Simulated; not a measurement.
Input and command of a plane-wave DFT calculation:

```yaml
crystal:
  lattice:
    - [-1.9702966874, 1.9702966874, 5.1386441476]
    - [1.9702966874, -1.9702966874, 5.1386441476]
    - [1.9702966874, 1.9702966874, -5.1386441476]
  atoms:
    - { symbol: Ca, position: [0.0, 0.0, 0.0] }
    - { symbol: Co, position: [0.25, 0.75, 0.5], spin: 3.0 }
    - { symbol: Co, position: [0.75, 0.25, 0.5], spin: 3.0 }
    - { symbol: Ge, position: [0.36710003, 0.36710003, 0.0] }
    - { symbol: Ge, position: [0.63289997, 0.63289997, 0.0] }
basis:
  ecutwfc: 420
kpoints:
  mp_grid: { grid: [6, 6, 6] }
hamiltonian:
  xc: pbe
scf:
  occupations: { method: gaussian, width: 0.1 }
  lower_state_search: "off"
output:
  forces: true
  stress: true
  eigenvalues: true
  populations: true
magnetization:
  spin_polarized: true
```

```bash
dft run input.yaml --threads 1 --pin off --max-ram 2560MiB --backend cpu --events-out ev --progress --plain --runs-dir out
```

Processor: Arm Neoverse V1, 1 thread, on a host shared with other jobs.

Q: How long does it run, and how much memory does it take?

A: About 28 s on 1 thread of Arm Neoverse V1, on a shared host, peak memory 0.46 GiB. It solves 47 bands at 30 k points (the mesh reduced by symmetry) with about 1573 plane waves, in 18 SCF iterations.
